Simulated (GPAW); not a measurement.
Here is a GPAW 26.7.0 calculation.

run.py

```python
import numpy as np
from ase import Atoms
from ase.dft.bandgap import bandgap
from ase.io import write
from ase.units import GPa
from gpaw import GPAW, PW, setup_paths
from gpaw.spinorbit import soc_eigenstates

setup_paths.insert(0, '.')

atoms = Atoms(['Sn', 'Se', 'S'],
              cell=[[3.76020271, 0.0, 0.0],
                    [-1.880101355, 3.2564310702, 0.0],
                    [0.0, 0.0, 6.36402501]],
              scaled_positions=[[0.3333333333, 0.6666666667, 0.00764606],
                                [0.0, 0.0, 0.7577104],
                                [0.6666666667, 0.3333333333, 0.23464454]],
              pbc=True)

calc = GPAW(mode=PW(600),
            xc='PBEsol',
            kpts={'size': (8, 8, 4), 'gamma': True},
            occupations={'name': 'fermi-dirac', 'width': 0.05},
            nbands=24,
            convergence={'density': 1e-05, 'energy': 1e-05},
            maxiter=150,
            txt='gpaw.txt')
atoms.calc = calc
energy = atoms.get_potential_energy()
forces = atoms.get_forces()
stress = atoms.get_stress()
calc.write('gs.gpw')
write('result.traj', atoms)
print(f'Energy: {energy:.6f} eV')
print('Forces (eV/A):')
print(forces.round(4))
print('Stress (GPa):', (stress / GPa).round(3))
print('Fermi level:', round(calc.get_fermi_level(), 4), 'eV')
print(f'Gap: {bandgap(calc)[0]:.4f} eV, direct: {bandgap(calc, direct=True)[0]:.4f} eV')

path = atoms.cell.bandpath('GMKGALHA,LM,KH', npoints=60, eps=1e-4)
bs_calc = calc.fixed_density(kpts=path, symmetry='off', nbands=39,
                             convergence={'bands': 'CBM+6.0', 'eigenstates': 1e-6}, txt='bands.txt')
bs = bs_calc.band_structure()
bs.write('bs.json')
print(f'Gap on the path: {bandgap(bs_calc)[0]:.4f} eV')

soc = soc_eigenstates(bs_calc, theta=0, phi=0)
np.savetxt('soc_bands.dat', soc.eigenvalues(), fmt='%.4f')
mesh = soc_eigenstates('gs.gpw', theta=0, phi=0)
np.savetxt('soc_mesh.dat', mesh.eigenvalues(), fmt='%.4f')
print('Fermi level with spin-orbit coupling:', round(mesh.fermi_level, 4), 'eV')
```

Potentials or basis: PAW data sets generated in the run's folder for this functional, pw.

The run is started by

```sh
$ gpaw-setup -f PBEsol S Se Sn
$ OMP_NUM_THREADS=1 python run.py
```

**Question.** Predict the band gap along the path.

**Answer.** 0.77 eV, indirect (least direct gap 1.18 eV).

**Question.** Estimate the largest force.

**Answer.** 0.027 eV/Å.

**Question.** Predict the pressure.

**Answer.** -0.9 GPa.

Levels at the corners of the path, in eV from the valence-band top:
```tsv
point	band 23	band 24	band 25	band 26	band 27	band 28	band 29	band 30
Γ	-0.25	-0.25	-0.04	-0.04	1.14	1.14	3.00	3.00
M	-1.12	-1.12	-0.46	-0.46	1.02	1.02	3.82	3.82
K	-1.54	-1.44	-1.32	-1.29	1.55	1.62	5.97	6.10
Γ	-0.25	-0.25	-0.04	-0.04	1.14	1.14	3.00	3.00
A	-0.29	-0.29	0.00	0.00	2.16	2.16	3.02	3.02
L	-0.91	-0.91	-0.64	-0.64	0.79	0.79	4.14	4.14
H	-0.84	-0.71	-0.60	-0.58	2.24	2.33	4.67	4.73
A	-0.29	-0.29	0.00	0.00	2.16	2.16	3.02	3.02
L	-0.91	-0.91	-0.64	-0.64	0.79	0.79	4.14	4.14
M	-1.12	-1.12	-0.46	-0.46	1.02	1.02	3.82	3.82
K	-1.54	-1.44	-1.32	-1.29	1.55	1.62	5.97	6.10
H	-0.84	-0.71	-0.60	-0.58	2.24	2.33	4.67	4.73
```

Caveat: spin-orbit coupling was added after a scalar SCF, so levels and gaps hold it while energy, forces, pressure and moments don't; this program's spin-orbit splittings come out too wide for heavy elements; this functional lacks dispersion, which binds the layers, so the pressure and a relaxed spacing across them are unreliable.

Cost: the PBEsol band structure behind this (3 atoms in its input) took 53 s (wall time) on one thread of AMD EPYC 9R45 (Zen 5). The host was shared, so the time is rough.
